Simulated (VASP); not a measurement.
Crystal: GaP.

```
CELL_PARAMETERS angstrom
3.84172 0.00000 0.00000
-1.92086 3.32703 0.00000
0.00000 0.00000 6.33293
ATOMIC_POSITIONS crystal
Ga 0.33333 0.66667 0.00005
Ga 0.66667 0.33333 0.50005
P 0.33333 0.66667 0.37395
P 0.66667 0.33333 0.87395
```

Measurements of this composition are mostly on another form, of space group No. 216.

```yaml
Program: VASP 6.6.1
Task: relaxation of cell and atoms
Functional: PBE
Potentials_or_basis: VASP PAW PBE potentials, release 54 (Ga_d, P)
Cutoff: 600 eV
k_mesh: 8 × 8 × 4
Occupations: fermi-dirac, width 0.05 eV
Spin: no spin polarisation
```

At the start: pressure 2.4 GPa; volume 20.24 Å³/atom.

**Question.** Where does the relaxation end?

**Answer.** Over 3 steps the energy falls by 4.6 meV/atom and the volume is 20.86 Å³/atom (+3.1 %); space group P6_3mc (No. 186, to 0.05 Å).

The path:
```csv
step,energy change (eV),largest force (eV/Å),pressure (GPa),volume (Å³)
1,0.0000,0.0023,2.41,80.94
2,-0.0148,0.0151,-0.91,84.56
3,-0.0184,0.0098,-0.04,83.44
```

Final structure:
```xyz
4
Lattice="3.8809 0.0000 0.0000 -1.9405 3.3610 0.0000 0.0000 0.0000 6.3968" Properties=species:S:1:pos:R:3 pbc="T T T"
Ga    0.0000    2.2407    0.0004
Ga    1.9405    1.1203    3.1988
P     0.0000    2.2407    2.3920
P     1.9405    1.1203    5.5904
```

The PBE cell relaxation behind this (4 atoms in its input) took 2.4 min on one MPI rank of Intel Xeon Platinum 8488C (Sapphire Rapids). The command was `mpirun -np 1 vasp_std > vasp.out`. The host was shared, so the time is rough.
